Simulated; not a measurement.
# Relaxation: YBi2IO4

The command:

```bash
dft run input.yaml --threads 2 --pin off --max-ram 3584MiB --backend cpu --events-out ev --progress --plain --runs-dir out
```

Input:

```yaml
crystal:
  lattice:
    - [3.869272, 0.0, 0.0]
    - [0.0, 3.869272, 0.0]
    - [0.0, 0.0, 9.482332]
  atoms:
    - { symbol: Bi, position: [0.5, 0.5, 0.7414] }
    - { symbol: Bi, position: [0.5, 0.5, 0.2586] }
    - { symbol: "Y", position: [0.0, 0.0, 0.0] }
    - { symbol: I, position: [0.0, 0.0, 0.5] }
    - { symbol: O, position: [0.5, 0.0, 0.858] }
    - { symbol: O, position: [0.0, 0.5, 0.858] }
    - { symbol: O, position: [0.5, 0.0, 0.142] }
    - { symbol: O, position: [0.0, 0.5, 0.142] }
  symmetry: { tolerance: 0.0003 }
kpoints:
  mp_grid: { grid: [7, 7, 3], shift: [0, 0, 0] }
magnetization:
  spin_polarized: false
scf:
  occupations: { method: fermi_dirac }
  lower_state_search: "off"
hamiltonian:
  pseudopotentials: { kind: paw }
  xc: pbe
basis:
  ecutwfc: 420
  fft_grid_basis: typed
relax:
  max_steps: 60
  cell: { p_target: 5.0 }
  f_tol: 0.03
output:
  forces: true
  stress: true
  eigenvalues: true
  bader: true
  populations: true
  elf: true
  write_potential: true
  volumetric_format: npy
  dos:
    e_range: [-12, 8]
    de: 0.05
    projected: { site_lists: { Bi: [Bi], I: [I], O: [O], "Y": ["Y"] } }
checkpoint:
  read: saved_state
```

Origin of the cell: a database entry, scaled a little.

The smearing width isn't typed, so it takes its default of 0.1 eV.

The saved state is a converged single point of the same cell.

Steps («new basis» is an SCF on plane waves selected anew at the same cell):

| step | ΔH (meV/atom) | max force component (eV/Å) | P (GPa) | volume (Å³) | SCF iterations | step was |
| --- | --- | --- | --- | --- | --- | --- |
| 1 | 0.0 | 0.401 | 6.24 | 141.96 | 6 | accepted |
| 2 | -1.5 | 0.393 | 4.35 | 140.78 | 7 | accepted |
| 3 | -4.2 | 0.005 | 4.79 | 141.33 | 6 | accepted |
| 4 | -4.3 | 0.007 | 4.98 | 141.21 | 5 | accepted |
| 5 | -4.2 | 0.007 | 4.96 | 141.21 | 6 | new basis |
| 6 | -4.2 | 0.002 | 4.99 | 141.12 | 5 | accepted |
| 7 | -4.2 | 0.002 | 4.99 | 141.12 | 4 | new basis |

Step 1, with forces in eV/Å:

```xyz
8
Lattice="3.869 0.000 0.000 0.000 3.869 0.000 0.000 0.000 9.482" Properties=species:S:1:pos:R:3:forces:R:3 pbc="T T T" step=1
Bi    1.935    1.935    7.030    0.000    0.000   -0.401
Bi    1.935    1.935    2.452    0.000    0.000    0.401
Y     0.000    0.000    0.000    0.000    0.000    0.000
I     0.000    0.000    4.741    0.000    0.000    0.000
O     1.935    0.000    8.136    0.000    0.000   -0.089
O     0.000    1.935    8.136    0.000    0.000   -0.089
O     1.935    0.000    1.346    0.000    0.000    0.089
O     0.000    1.935    1.346    0.000    0.000    0.089
```

Step 2, with forces in eV/Å:

```xyz
8
Lattice="3.881 0.000 0.000 0.000 3.881 0.000 0.000 0.000 9.347" Properties=species:S:1:pos:R:3:forces:R:3 pbc="T T T" step=2
Bi    1.940    1.940    6.829    0.000    0.000    0.393
Bi    1.940    1.940    2.518    0.000    0.000   -0.393
Y     0.000    0.000    0.000    0.000    0.000    0.000
I     0.000    0.000    4.673    0.000    0.000    0.000
O     1.940    0.000    7.955    0.000    0.000    0.105
O     0.000    1.940    7.955    0.000    0.000    0.105
O     1.940    0.000    1.391    0.000    0.000   -0.105
O     0.000    1.940    1.391    0.000    0.000   -0.105
```

Step 3, with forces in eV/Å:

```xyz
8
Lattice="3.897 0.000 0.000 0.000 3.897 0.000 0.000 0.000 9.304" Properties=species:S:1:pos:R:3:forces:R:3 pbc="T T T" step=3
Bi    1.949    1.949    6.838    0.000    0.000   -0.005
Bi    1.949    1.949    2.466    0.000    0.000    0.005
Y     0.000    0.000    0.000    0.000    0.000    0.000
I     0.000    0.000    4.652    0.000    0.000    0.000
O     1.949    0.000    7.944    0.000    0.000    0.005
O     0.000    1.949    7.944    0.000    0.000    0.005
O     1.949    0.000    1.361    0.000    0.000   -0.005
O     0.000    1.949    1.361    0.000    0.000   -0.005
```

Step 7, with forces in eV/Å:

```xyz
8
Lattice="3.892 0.000 0.000 0.000 3.892 0.000 0.000 0.000 9.316" Properties=species:S:1:pos:R:3:forces:R:3 pbc="T T T" step=7
Bi    1.946    1.946    6.847    0.000    0.000   -0.002
Bi    1.946    1.946    2.469    0.000    0.000    0.002
Y     0.000    0.000    0.000    0.000    0.000    0.000
I     0.000    0.000    4.658    0.000    0.000    0.000
O     1.946    0.000    7.955    0.000    0.000    0.002
O     0.000    1.946    7.955    0.000    0.000    0.002
O     1.946    0.000    1.362    0.000    0.000   -0.002
O     0.000    1.946    1.362    0.000    0.000   -0.002
```

| Item | Value |
| --- | --- |
| Enthalpy lowered by | 4.2 meV/atom |
| Volume change | -0.59 % |
| Final pressure | 4.99 GPa |
| Relaxation steps listed | 7 |

Caveats: no spin-orbit coupling, though heavy elements are present; the relaxation held the start's symmetry, so the end may be a saddle point.

It ran for 51 s on 2 threads of Arm Neoverse V2, on a shared host, peak memory 0.52 GiB, from a saved density.
